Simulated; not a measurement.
Bi2Te3 (R-3m) under several functionals

Plane-wave DFT with scalar-relativistic PAW potentials. The same structure was relaxed (cell and atoms, symmetry kept) in separate runs at each level. No spin polarisation.

Question: How do the levels LDA, PBE, PBEsol, r2SCAN compare?

Answer:
| level | cutoff (eV) | k mesh | V (Å³/atom) | a (Å) | c (Å) | gap (eV) |
| --- | --- | --- | --- | --- | --- | --- |
| LDA | 420 | 12×12×12 | 31.541 | 4.461 | 27.454 | 0.00 |
| PBEsol | 420 | 12×12×12 | 32.189 | 4.484 | 27.731 | 0.00 |
| r2SCAN | 500 | 9×9×9 | 33.666 | 4.434 | 29.660 | 0.07 |
| PBE | 420 | 12×12×12 | 34.064 | 4.472 | 29.508 | 0.00 |

The usual order of volumes, LDA < PBEsol < PBE, holds here (31.541, 32.189, 34.064 Å³/atom). As a rule LDA overbinds; PBEsol, built on the gradient expansion of slowly varying densities, lies between LDA and PBE; PBE's stronger gradient term for exchange weakens bonds. r2SCAN lies 1.2 % under PBE in volume. Each gap belongs to its own cell, so it mixes the functional's effect with that of the volume; gaps are the least found on the k mesh or on a band path.

Spin-orbit coupling is left out, which matters for the bands of heavy elements. The gap is read on a mesh, which can miss the band edges, so it can be too wide.

Wall time of the runs with 5 atoms in the input, where recorded: LDA cell relaxation, 3.9 min on 4 threads of virtual AMD Turin (Zen 5); r2SCAN cell relaxation, 9.8 min on one thread of Intel Xeon Platinum 8375C (Ice Lake). The times give a sense of scale, and aren't a controlled comparison. The hosts were shared with other jobs. The program was a development build.
